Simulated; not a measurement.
# CaP2Ru2: convergence with smearing width

The system is CaP2Ru2.

```
Ru Ca P
1.0
    -2.02330    2.02330    4.96367
     2.02330   -2.02330    4.96367
     2.02330    2.02330   -4.96367
Ru Ca P
2 1 2
Cartesian
  2.0233 0.0000 2.4818
  0.0000 2.0233 2.4818
  0.0000 0.0000 0.0000
  0.0000 0.0000 3.6164
  0.0000 0.0000 6.3109
```

The cell is a database's computed one.

* Program: an electronic-structure code
* Task: convergence study
* Functional: r2SCAN
* Potentials or basis: built-in PAW
* Cutoff: 500 eV (not typed: the program's choice for these potentials)
* k mesh: 8 × 8 × 8
* Occupations: fermi-dirac, width 0.3 eV
* Spin: no spin polarisation

These are the settings of the first run; the series varies smearing width, with any setting tied to it.

Hardware: 2 threads of Intel(R) Xeon(R) Platinum 8259CL CPU @ 2.50GHz (Skylake/Cascade Lake), on a shared host.

```
smearing width  energy less the tightest run, at zero smearing (meV/atom)  pressure (GPa)  largest force (eV/Å)  SCF cycles  CPU time (s)  peak memory (GiB)
        0.3 eV                                                       7.95            0.30                 0.248           7            22               0.66
        0.2 eV                                                       2.10           -0.12                 0.142           7            19               0.69
       0.15 eV                                                       0.83           -0.22                 0.100           7            20               0.68
        0.1 eV                                                       0.32           -0.27                 0.069           7            18               0.67
       0.05 eV                                                       0.15           -0.29                 0.056           7            18               0.67
      0.025 eV                                                       0.05           -0.31                 0.056           7            19               0.67
       0.01 eV                                                       0.00           -0.33                 0.060           8            21               0.68
      0.005 eV                                                       0.00           -0.33                 0.061           7            18               0.68
```

Against the tightest run, the energy stays within 1 meV/atom from 0.15 eV on; the pressure stays within 0.1 GPa from 0.1 eV on; the largest force stays within 0.005 eV/Å from 0.025 eV on. Narrower smearing needs a denser k mesh, so at a fixed mesh the narrowest width isn't the most accurate. The tightest run that finished is the yardstick and may itself not be fully converged.

Caveat, for the tightest run too: the PAW data sets come from PBE, with cores solved anew for the run's functional, which leaves a small shift of forces and pressure.
